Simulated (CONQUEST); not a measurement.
# LaP2Ru2 (P1) in CONQUEST: convergence with k mesh

Aim: find how far k mesh must go before the results for LaP2Ru2 settle, at PBE. This setting moves, with any that are tied to it; all else stays.

Everything below comes from runs of CONQUEST 1.3. Logs are shortened: lines on timing, memory, paths and dates and some standing lists are left out, and cuts for length are marked.

## (1) The cell of the first run

The typed cell holds 10 atoms: a = 4.025 Å, b = 4.025 Å, c = 10.951 Å, α = 90.00°, β = 90.00°, γ = 90.00°.

The cell is a database's computed one.

The cell isn't the ideal one: atoms moved at random.

## (2) With k mesh 1 × 1 × 1

File Conquest_input:

```
IO.Title LaP2Ru2
IO.Coordinates coords.dat
IO.FractionalAtomicCoords T
IO.Iprint 2
IO.Iprint_init 1
General.NumberOfSpecies 3
General.PseudopotentialType hamann
AtomMove.TypeOfRun static
AtomMove.FullStress T
Grid.GridCutoff 120
DM.SolutionMethod diagon
Diag.MPMesh T
Diag.GammaCentred T
Diag.MPMeshX 1
Diag.MPMeshY 1
Diag.MPMeshZ 1
Diag.kT 0.00183747
minE.SCTolerance 1e-6
SC.MaxIters 100
IO.AtomChargeOutput T
%block ChemicalSpeciesLabel
1 138.910 La
2 101.070 Ru
3 30.970 P
%endblock
```

File coords.dat:

```
    7.6069598465     0.0000000000     0.0000000000
    0.0000000000     7.6069598465     0.0000000000
    0.0000000000     0.0000000000    20.6948608356
10
  0.4986320000   0.5009010000   0.5004000000 1 T T T
  0.9986320000   0.0009010000   0.0004000000 1 T T T
  0.4987180000   0.0016940000   0.2488520000 2 T T T
  0.9987180000   0.5016940000   0.7488520000 2 T T T
  0.4970110000   0.0004010000   0.7508260000 2 T T T
  0.9970110000   0.5004010000   0.2508260000 2 T T T
  0.4977630000   0.5023340000   0.8563980000 3 T T T
  0.9977630000   0.0023340000   0.3563980000 3 T T T
  0.0002985000   0.9951445000   0.6452475000 3 T T T
  0.5002985000   0.4951445000   0.1452475000 3 T T T
```

Potentials or basis: PseudoDojo NC PBE, SZP, grid cutoff 120 Ha.

On the command line:

```
OMP_NUM_THREADS=1 Conquest
```

Output:

```text
Simulation cell dimensions:     7.6070 a0 x     7.6070 a0 x    20.6949 a0

      Atomic coordinates (a0)
         Atom         X         Y         Z  Species
            1    3.7931    3.8103   10.3557        1
            2    7.5966    0.0069    0.0083        1
            3    3.7937    0.0129    5.1500        2
            4    7.5972    3.8164   15.4974        2
            5    3.7807    0.0031   15.5382        2
            6    7.5842    3.8065    5.1908        2
            7    3.7865    3.8212   17.7230        3
            8    7.5899    0.0178    7.3756        3
            9    0.0023    7.5700   13.3533        3
           10    3.8058    3.7665    3.0059        3

         Monkhorst-Pack mesh:   1 x   1 x   1 gamma-centred
        This calculation includes non-local pseudopotentials,
         with a maximum core radius of      9.40181504

    Job title: LaP2Ru2
    Job to be run: static calculation

[... 5 lines left out ...]
      Using Fermi-Dirac smearing

    Integration grid size:     40 x   40 x  108

    Integration grid spacing:  0.190 a0 x 0.190 a0 x 0.192 a0

    Number of species:  3
    --------------------------------------------------------
    |   #  mass (au)  Charge (e)  SF Rad (a0)  NSF  Label  |
    --------------------------------------------------------
    |   1    138.910      11.000        9.773   13  La     |
    |   2    101.070      16.000        8.240   13  Ru     |
    |   3     30.970       5.000        7.090    9  P      |
    --------------------------------------------------------
          SCF tolerance:                 0.00000100
          SCF iterations:               100

    The functional used will be GGA PBE96

           radial cut-off to be used is taken to be max PAO cut-off radius for this species:    9.401815

           greatest ang. mom. for making density from PAOs:  2

           radial cut-off to be used is taken to be max PAO cut-off radius for this species:    7.927485

           greatest ang. mom. for making density from PAOs:  2

           radial cut-off to be used is taken to be max PAO cut-off radius for this species:    6.725484

           greatest ang. mom. for making density from PAOs:  2
    Minimum blocs/proc is     2700. Maximum blocs/proc is     2700
    set_atom_dens: In set_atomic_density, electrons :     106.000000000000
 matrix_size & matrix_size_padH =          114         114

    Screened ion int: energy:    -385.836176628652 Ha

    new_SC_potl: Starting.  Tolerance:  0.10000E-05

    PulayMixSC: Starting Pulay mixing, A_up =  0.500 A_dn =  0.500
    PulayMixSC: Spin non-polarised calculation.
          Harris-Foulkes Energy            :      -502.184692152059256 Ha
          GroundState Energy (E-(1/2)TS)   :      -502.184700067008009 Ha
          Free Energy (E-TS)               :      -502.184707981956763 Ha
          DFT Total Energy                 :      -501.749836815899187 Ha
          Total number of electrons        :       106.000000000000696
    PulayMixSC: Pulay iteration     1 residual:              0.27233E-02
          Harris-Foulkes Energy            :      -502.410791090920952 Ha
          GroundState Energy (E-(1/2)TS)   :      -502.410806678938116 Ha
          Free Energy (E-TS)               :      -502.410822266955279 Ha
          DFT Total Energy                 :      -499.309955716903801 Ha
          Total number of electrons        :       106.000029887105981
    PulayMixSC: Pulay iteration     2 residual:              0.47674E-02
          Harris-Foulkes Energy            :      -502.150092549460396 Ha
          GroundState Energy (E-(1/2)TS)   :      -502.150159651550553 Ha
          Free Energy (E-TS)               :      -502.150226753640709 Ha
          DFT Total Energy                 :      -501.749550572169710 Ha
          Total number of electrons        :       106.000028695273343
    PulayMixSC: Pulay iteration     3 residual:              0.19616E-02
          Harris-Foulkes Energy            :      -502.076018724312632 Ha
          GroundState Energy (E-(1/2)TS)   :      -502.076021002427524 Ha
          Free Energy (E-TS)               :      -502.076023280542415 Ha
          DFT Total Energy                 :      -502.028171207352102 Ha
          Total number of electrons        :       106.000043576485382
    PulayMixSC: Pulay iteration     4 residual:              0.97399E-03
          Harris-Foulkes Energy            :      -502.074826641175719 Ha
          GroundState Energy (E-(1/2)TS)   :      -502.074830867182641 Ha
          Free Energy (E-TS)               :      -502.074835093189563 Ha
          DFT Total Energy                 :      -502.029312766407088 Ha
          Total number of electrons        :       106.000047331310725
    PulayMixSC: Pulay iteration     5 residual:              0.91551E-03
[... 24 lines left out ...]
          Harris-Foulkes Energy            :      -502.060937059426919 Ha
          GroundState Energy (E-(1/2)TS)   :      -502.061254440946868 Ha
          Free Energy (E-TS)               :      -502.061571822466874 Ha
          DFT Total Energy                 :      -502.060922759954451 Ha
          Total number of electrons        :       106.000005229452327
    PulayMixSC: Pulay iteration    10 residual:              0.10280E-04
          Harris-Foulkes Energy            :      -502.060849435194655 Ha
          GroundState Energy (E-(1/2)TS)   :      -502.061210119180942 Ha
          Free Energy (E-TS)               :      -502.061570803167285 Ha
          DFT Total Energy                 :      -502.060838735343452 Ha
          Total number of electrons        :       106.000022744681573
    PulayMixSC: Pulay iteration    11 residual:              0.92664E-05
          Harris-Foulkes Energy            :      -502.060887632420531 Ha
          GroundState Energy (E-(1/2)TS)   :      -502.061228391193822 Ha
          Free Energy (E-TS)               :      -502.061569149967056 Ha
          DFT Total Energy                 :      -502.060886663136898 Ha
          Total number of electrons        :       106.000036887136261
    PulayMixSC: Pulay iteration    12 residual:              0.30113E-05
          Harris-Foulkes Energy            :      -502.060891917510503 Ha
          GroundState Energy (E-(1/2)TS)   :      -502.061230465996630 Ha
          Free Energy (E-TS)               :      -502.061569014482757 Ha
          DFT Total Energy                 :      -502.060891825584008 Ha
          Total number of electrons        :       106.000040781252864
    PulayMixSC: Pulay iteration    13 residual:              0.93353E-06
    PulayMixSC: Reached SCF tolerance of  0.93353E-06 after     13 iterations
      | Number of electrons      =       106.000041
      |* band energy as 2Tr[K.H] =      -104.363134518986087 Ha
      |  screened ion-ion energy =      -385.836176628651515 Ha
      |  Ha correction           =         3.733812845859896 Ha
      |  XC correction           =       -15.595408875257380 Ha
      | GS Energy as E-(1/2)TS   =      -502.061230465996630 Ha
      | Free Energy as E-TS      =      -502.061569014482757 Ha
      |* Harris-Foulkes energy   =      -502.060891917510503 Ha
      |* DFT total energy        =      -502.060891825584008 Ha
      |  estimated accuracy      =        -0.000000091926495 Ha

    force: Forces on atoms (Ha/a0)
    force:  Atom   X              Y              Z
    force:     1  -0.0004325383   0.0001000171  -0.0009418034
    force:     2  -0.0004325384   0.0001000172  -0.0009418801
    force:     3  -0.0026952735  -0.0057968297  -0.0002116057
    force:     4  -0.0026952735  -0.0057968311  -0.0002115830
    force:     5   0.0036307811   0.0026800861   0.0053983074
    force:     6   0.0036307801   0.0026800866   0.0053982837
    force:     7   0.0012443066  -0.0033963519   0.0713885950
    force:     8   0.0012443067  -0.0033963518   0.0713885828
    force:     9  -0.0029347083   0.0071385515  -0.0754690002
    force:    10  -0.0029347081   0.0071385513  -0.0754690061

    force: Maximum force :        0.07546901(Ha/a0) on atom        10 in z direction
    force: Force Residual:        0.04681038 Ha/a0
    force: Total stress:        -17.38790815     0.01202279    -0.21731547 GPa
                             0.01202279   -18.40596652     0.64530668
                            -0.21731547     0.64530668    -9.53411173
    force: Average pressure:     15.10932880 GPa

    force: Finished force
    get_E_and_F: Change in energy during last step of electronic optimisation: -0.42851E-05

    BIBLIOGRAPHY: Please consider citing the following references in the conquest.bib file

    CONQUEST:         Bowler2002pt, Miyazaki2004, Nakata2020
    Basis:            Bowler2019
    DM:               Bowler:2006xr
    Pseudopotentials: Hamann2013, Bowler2019
    XC functional:    Perdew1996
```

Wall time 49 s (1 thread of AMD EPYC 9R45 (Zen 5), shared host); peak memory 1.6 GiB.

Results:

```
Free energy            : -13661.7913 eV
Pressure               : 15.1 GPa
Largest force          : 3.901 eV/Å
Band gap on the k mesh : 0.45 eV
Mulliken charges       : La +0.99; Ru -0.10; P -0.40 e
```

## (3) With k mesh 2 × 2 × 1

Changes to Conquest_input since step 2:

```diff
@@ -13,4 +13,4 @@
 Diag.GammaCentred T
-Diag.MPMeshX 1
-Diag.MPMeshY 1
+Diag.MPMeshX 2
+Diag.MPMeshY 2
 Diag.MPMeshZ 1
```

coords.dat is that of step 2.

Potentials or basis: PseudoDojo NC PBE, SZP, grid cutoff 120 Ha.

On the command line:

```
OMP_NUM_THREADS=1 Conquest
```

Run time: 48 s. Hardware: 1 thread of AMD EPYC 9R45 (Zen 5), shared host; peak memory 1.6 GiB.

Results:

- Free energy: -13672.7211 eV
- Pressure: 8.3 GPa
- Largest force: 0.598 eV/Å
- Band gap on the k mesh: none (metal or under the smearing width)
- Mulliken charges: La +1.16; Ru -0.04; P -0.54 e

## (4) With k mesh 3 × 3 × 1

Changes to Conquest_input since step 3:

```diff
@@ -13,4 +13,4 @@
 Diag.GammaCentred T
-Diag.MPMeshX 2
-Diag.MPMeshY 2
+Diag.MPMeshX 3
+Diag.MPMeshY 3
 Diag.MPMeshZ 1
```

coords.dat is that of step 3.

On the command line:

```
OMP_NUM_THREADS=1 Conquest
```

Wall time 52 s (1 thread of AMD EPYC 9R45 (Zen 5), shared host); peak memory 1.6 GiB.

Results:

| Item | Value |
| --- | --- |
| Free energy | -13671.7415 eV |
| Pressure | 8.5 GPa |
| Largest force | 1.068 eV/Å |
| Band gap on the k mesh | none (metal or under the smearing width) |
| Mulliken charges | La +1.16; Ru -0.04; P -0.54 e |

## (5) With k mesh 4 × 4 × 2

Changes to Conquest_input since step 4:

```diff
@@ -13,5 +13,5 @@
 Diag.GammaCentred T
-Diag.MPMeshX 3
-Diag.MPMeshY 3
-Diag.MPMeshZ 1
+Diag.MPMeshX 4
+Diag.MPMeshY 4
+Diag.MPMeshZ 2
 Diag.kT 0.00183747
```

coords.dat is that of step 4.

On the command line:

```
OMP_NUM_THREADS=1 Conquest
```

Wall time 58 s (1 thread of AMD EPYC 9R45 (Zen 5), shared host); peak memory 1.6 GiB.

It converged, with:

| Quantity | Value |
| --- | --- |
| Free energy | -13672.0364 eV |
| Pressure | 8.1 GPa |
| Largest force | 1.113 eV/Å |
| Band gap on the k mesh | none (metal or under the smearing width) |
| Mulliken charges | La +1.19; Ru -0.05; P -0.55 e |

## (6) With k mesh 5 × 5 × 2

Changes to Conquest_input since step 5:

```diff
@@ -13,4 +13,4 @@
 Diag.GammaCentred T
-Diag.MPMeshX 4
-Diag.MPMeshY 4
+Diag.MPMeshX 5
+Diag.MPMeshY 5
 Diag.MPMeshZ 2
```

coords.dat is that of step 5.

Potentials or basis: PseudoDojo NC PBE, SZP, grid cutoff 120 Ha.

On the command line:

```
OMP_NUM_THREADS=1 Conquest
```

Run time: 64 s. Hardware: 1 thread of AMD EPYC 9R45 (Zen 5), shared host; peak memory 1.6 GiB.

The run converged. Its results:

```yaml
Free_energy: -13672.0731 eV
Pressure: 8.4 GPa
Largest_force: 1.051 eV/Å
Band_gap_on_the_k_mesh: none (metal or under the smearing width)
Mulliken_charges: La +1.19; Ru -0.05; P -0.55 e
```

## (7) With k mesh 6 × 6 × 2

Changes to Conquest_input since step 6:

```diff
@@ -13,4 +13,4 @@
 Diag.GammaCentred T
-Diag.MPMeshX 5
-Diag.MPMeshY 5
+Diag.MPMeshX 6
+Diag.MPMeshY 6
 Diag.MPMeshZ 2
```

coords.dat is that of step 6.

On the command line:

```
OMP_NUM_THREADS=1 Conquest
```

Run time: 76 s. Hardware: 1 thread of AMD EPYC 9R45 (Zen 5), shared host; peak memory 1.6 GiB.

It converged, with:

* Free energy: -13672.0425 eV
* Pressure: 8.4 GPa
* Largest force: 1.038 eV/Å
* Band gap on the k mesh: none (metal or under the smearing width)
* Mulliken charges: La +1.19; Ru -0.05; P -0.55 e

## (8) With k mesh 7 × 7 × 3

Changes to Conquest_input since step 7:

```diff
@@ -13,5 +13,5 @@
 Diag.GammaCentred T
-Diag.MPMeshX 6
-Diag.MPMeshY 6
-Diag.MPMeshZ 2
+Diag.MPMeshX 7
+Diag.MPMeshY 7
+Diag.MPMeshZ 3
 Diag.kT 0.00183747
```

coords.dat is that of step 7.

On the command line:

```
OMP_NUM_THREADS=1 Conquest
```

It took 83 s on 1 thread of AMD EPYC 9R45 (Zen 5), shared host; peak memory 1.6 GiB.

It converged, with:

```
Free energy            : -13672.0529 eV
Pressure               : 8.2 GPa
Largest force          : 1.069 eV/Å
Band gap on the k mesh : none (metal or under the smearing width)
Mulliken charges       : La +1.18; Ru -0.05; P -0.54, -0.55 e
```

## (9) With k mesh 8 × 8 × 3

Changes to Conquest_input since step 8:

```diff
@@ -13,4 +13,4 @@
 Diag.GammaCentred T
-Diag.MPMeshX 7
-Diag.MPMeshY 7
+Diag.MPMeshX 8
+Diag.MPMeshY 8
 Diag.MPMeshZ 3
```

coords.dat is that of step 8.

Potentials or basis: PseudoDojo NC PBE, SZP, grid cutoff 120 Ha.

On the command line:

```
OMP_NUM_THREADS=1 Conquest
```

It took 1.8 min on 1 thread of AMD EPYC 9R45 (Zen 5), shared host; peak memory 1.6 GiB.

The run converged. Its results:

| Property | Result |
| --- | --- |
| Free energy | -13672.0385 eV |
| Pressure | 8.3 GPa |
| Largest force | 1.060 eV/Å |
| Band gap on the k mesh | none (metal or under the smearing width) |
| Mulliken charges | La +1.18; Ru -0.05; P -0.54, -0.55 e |

## (10) With k mesh 10 × 10 × 4

Changes to Conquest_input since step 9:

```diff
@@ -13,5 +13,5 @@
 Diag.GammaCentred T
-Diag.MPMeshX 8
-Diag.MPMeshY 8
-Diag.MPMeshZ 3
+Diag.MPMeshX 10
+Diag.MPMeshY 10
+Diag.MPMeshZ 4
 Diag.kT 0.00183747
```

coords.dat is that of step 9.

On the command line:

```
OMP_NUM_THREADS=1 Conquest
```

Run time: 3.2 min. Hardware: 1 thread of AMD EPYC 9R45 (Zen 5), shared host; peak memory 1.6 GiB.

The run converged. Its results:

```yaml
Free_energy: -13672.0552 eV
Pressure: 8.2 GPa
Largest_force: 1.083 eV/Å
Band_gap_on_the_k_mesh: none (metal or under the smearing width)
Mulliken_charges: La +1.18; Ru -0.05; P -0.54, -0.55 e
```

## (11) Summary

| k mesh | energy less the tightest run, at zero smearing (meV/atom) | pressure (GPa) | largest force (eV/Å) | gap on the mesh (eV) | SCF cycles | CPU time (s) | peak memory (GiB) |
| --- | --- | --- | --- | --- | --- | --- | --- |
| 1 × 1 × 1 | 1025.76 | 15.11 | 3.901 | 0.448 | 13 | 49 | 1.6 |
| 2 × 2 × 1 | -65.44 | 8.28 | 0.598 | 0.000 | 11 | 48 | 1.6 |
| 3 × 3 × 1 | 33.24 | 8.52 | 1.068 | 0.000 | 14 | 52 | 1.6 |
| 4 × 4 × 2 | 2.51 | 8.10 | 1.113 | 0.000 | 10 | 58 | 1.6 |
| 5 × 5 × 2 | -1.82 | 8.40 | 1.051 | 0.000 | 10 | 64 | 1.6 |
| 6 × 6 × 2 | 1.92 | 8.38 | 1.038 | 0.000 | 10 | 76 | 1.6 |
| 7 × 7 × 3 | 0.62 | 8.20 | 1.069 | 0.000 | 10 | 83 | 1.6 |
| 8 × 8 × 3 | 2.49 | 8.32 | 1.060 | 0.000 | 10 | 110 | 1.6 |
| 10 × 10 × 4 | 0.00 | 8.23 | 1.083 | 0.000 | 10 | 190 | 1.6 |

Against the tightest run, the pressure stays within 0.1 GPa from 7 × 7 × 3 on; the gap on the mesh stays within 0.01 eV from 2 × 2 × 1 on. Not settled before the last step: the energy (to 1 meV/atom), the largest force (to 0.005 eV/Å). Meshes of other sizes hit other points, so gaps and Fermi surfaces needn't settle smoothly. The tightest run that finished is the yardstick and may itself not be fully converged.

Caveats: the atomic basis is small; the basis of atomic orbitals isn't converged, which shifts pressures, moduli and gaps.
